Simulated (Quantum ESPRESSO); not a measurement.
## EuS under changes of volume

One of the cells (26.424 Å³/atom); the others are scaled copies at fixed shape and fractional positions:

```xyz
2
Lattice="0.0000 2.9785 2.9785 2.9785 0.0000 2.9785 2.9785 2.9785 0.0000" Properties=species:S:1:pos:R:3 pbc="T T T"
Eu    0.0000    0.0000    0.0000
S     2.9785    2.9785    2.9785
```

* Program: Quantum ESPRESSO 7.5
* Functional: rev-vdW-DF2
* Potentials or basis: SSSP 1.3 efficiency PBE
* Cutoff: 748 eV
* Density cutoff: 5987 eV
* k mesh: 6 × 6 × 6
* Occupations: fermi-dirac, width 0.05 eV
* Spin: collinear spin, ferromagnetic start
* Starting moments: [7.0, 0.0] μB

```csv
volume (Å³/atom),energy over the lowest point (meV/atom),pressure (GPa),moment (μB per cell)
24.838,0.00,-1.2,6.94
25.367,5.73,-2.3,6.95
25.895,14.71,-3.2,6.96
26.424,26.69,-4.1,6.97
26.952,?,?,?
27.481,58.46,-5.5,6.97
28.009,77.65,-6.1,6.98
```

Question: What does the run at 26.952 Å³/atom give?

Answer: Energy over the lowest point 41.37 meV/atom; pressure -4.8 GPa; moment 6.97 μB per cell.

Worked out: A Birch-Murnaghan fit of order 3 (a polynomial in V^(-2/3)) to the other rows has its minimum at 24.30 Å³/atom, just outside them, with B0 = V·E''(V) = 57 GPa and B' = 3.9. It gives 41.36 meV/atom at 26.952 Å³/atom, against the run's 41.37, and -dE/dV = -4.8 GPa, against -4.8. A parabola through the other rows of the moment, of slope 0.0082 μB per Å³/atom there, gives 6.97 μB, against the run's 6.97.

Energies are extrapolated to zero smearing.

Caveats: the potentials were made for another functional, which shifts forces and pressure; a cell with one magnetic atom can't hold antiferromagnetic order, which such compounds often take; without U or exact exchange the f levels are misplaced, which can close gaps and shift moments and volumes.

Cost: 7 timed runs behind this (rev-vdW-DF2 single point; inputs of 2 atoms) took 2.4 to 2.7 min of wall time each (median 2.6 min), on one thread of Arm Neoverse V2. Launch command: `OMP_NUM_THREADS=1 pw.x -in pw.in > pw.out`. The hosts were shared, so the times are rough.
